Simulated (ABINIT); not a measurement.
ScAs:

```xyz
2
Lattice="0.0000 2.7320 2.7320 2.7320 0.0000 2.7320 2.7320 2.7320 0.0000" Properties=species:S:1:pos:R:3 pbc="T T T"
As    2.7320    2.7320    2.7320
Sc    0.0000    0.0000    0.0000
```

Base run:

* Program: ABINIT 10.8.3 (patched build)
* Functional: HCTH407
* Potentials or basis: JTH PAW PBE v2.0
* Cutoff: 408 eV
* k mesh: 8 × 8 × 8
* Occupations: fermi-dirac, width 0.05 eV
* Spin: spin-orbit coupling, no magnetisation

Its results: band gap on the k mesh none (metal or under the smearing width); pressure 2.2 GPa.

Problem. The run is repeated on the same cell with these changes: functional from HCTH407 to PBEsol. What comes out?

Solution. Band gap on the k mesh none (metal or under the smearing width); pressure -2.5 GPa.

Caveats: the PAW data sets were made with another functional, which shifts forces and pressure a little.

Wall times with 2 atoms in the input: PBEsol band structure with spin-orbit coupling, 5.3 min; HCTH407 band structure with spin-orbit coupling, 5.7 min. They ran on one thread of Arm Neoverse V1. Each time covers all that its run computed. The hosts were shared with other jobs.
